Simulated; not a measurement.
## What DFT gives for NaNbS₂

```
S Nb Na
1.0
     1.66782    2.88874    0.00000
    -1.66782    2.88874    0.00000
     0.00000    0.00000   14.38902
S Nb Na
4 2 2
Direct
  0.33330 0.33340 0.14200
  0.66660 0.66670 0.64200
  0.33330 0.33340 0.35800
  0.66670 0.66670 0.85800
  0.00000 0.00000 0.25000
  0.00000 0.00000 0.75000
  0.00000 0.00000 0.00000
  0.00000 0.00000 0.50000
```

The numbers come from plane-wave PAW DFT: r2SCAN, no spin polarisation, 500 eV, 9×9×2 Γ-centred k points, fermi-dirac occupations (width 0.0456 eV). Nothing was relaxed.

Contacts: S–Nb at 2.47 Å: least valence density 0.50 e/Å³ and ELF 0.29 there. S–Na at 2.81 Å: least valence density 0.09 e/Å³ and ELF 0.02 there, a closed-shell (ionic or weak) contact. These are pseudo-fields; inside the PAW spheres they differ from the all-electron ones.
Forces: The largest is on S1 (and as large on other atoms): 0.44 eV/Å, components (0.00, 0.00, -0.44). It makes 129° with the line to a nearest neighbour, Nb5 at 2.47 Å.
Stress: The pressure is 4.5 GPa (compression positive), so with the atoms held at these fractions the cell would first expand. The principal stresses 1.5, 6.0, 6.0 GPa differ, so its shape would change too.
Charges: Bader charges in e: Na +0.84, Nb +1.52, S -1.18. In the mean Nb gives up most and S takes most.
Band edges: Within 0.7 eV of the edges, the states project mainly on Nb d (78 %) and S p (16 %) below the gap and on Nb d (52 %), S p (17 %) and Na s (17 %) above it.
Formation energy: -1.42 eV an atom against the elements' usual phases (free molecules for gases, crystals otherwise, with no correction for O₂ or N₂), so it is bound against them; other compounds may still compete. Relaxing would lower it.
Electronic structure: The gap is 0.81 eV, indirect (the least direct gap found is 1.60 eV). A semilocal functional usually gives too small a gap.

Origin: a database entry at a rescaled volume.

The run behind this (8 atoms in its input) took 75 s (wall time) on one thread (processor not recorded). The program was a development build.
